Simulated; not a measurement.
```yaml
crystal:
  lattice:
    - [-2.5629867733, 2.5629867733, 2.1315581914]
    - [2.5629867733, -2.5629867733, 2.1315581914]
    - [2.5629867733, 2.5629867733, -2.1315581914]
  atoms:
    - { symbol: Fe, position: [0.6661, 0.1661, 0.8322], spin: 2.5 }
    - { symbol: Fe, position: [0.1661, 0.3339, 0.5], spin: 2.5 }
    - { symbol: Fe, position: [0.3339, 0.8339, 0.1678], spin: 2.5 }
    - { symbol: Fe, position: [0.8339, 0.6661, 0.5], spin: 2.5 }
    - { symbol: B, position: [0.25, 0.25, 0.0] }
    - { symbol: B, position: [0.75, 0.75, 0.0] }
basis:
  ecutwfc: 420
  ecutrho_ratio: 4
kpoints:
  mp_grid: { grid: [6, 6, 6] }
hamiltonian:
  xc: pbe
scf:
  occupations: { method: gaussian, width: 0.05 }
output:
  forces: true
  stress: true
  eigenvalues: true
  populations: true
magnetization:
  spin_polarized: true
relax:
  f_tol: 0.03
  max_steps: 60
  cell: { stress_tol: 0.3 }
```

What does this input ask for?

It asks for a full relaxation of cell and atoms of Fe2B with PBE (scalar-relativistic), a cutoff of 420 eV (density cutoff 4 times that), a Γ-centred 6×6×6 mesh and Gaussian smearing of 0.05 eV, with collinear spin, starting moments 2.50, 2.50, 2.50, 2.50, 0.00, 0.00 μB on the atoms in order. Stop at forces under 0.03 eV/Å and stress under 0.3 GPa, or after 60 steps. Forces, stress and eigenvalues are wanted, and also Löwdin populations.

How large is the problem?

70 valence electrons, 1035 plane waves at Γ (in the final cell), 16 symmetry operations and 30 irreducible k-points; it took 40 SCF iterations in all.

Launched as:
```sh
dft run input.yaml --threads 4 --pin off --max-ram 7168MiB --backend cpu --events-out ev --progress --plain --runs-dir out
```

About how long does the run take on 4 threads of Arm Neoverse N1, on a shared host, and how much memory does it need?

About 27 s, with a peak of 0.48 GiB.

The chain of runs began from a cell as deposited in COD, expanded in volume.
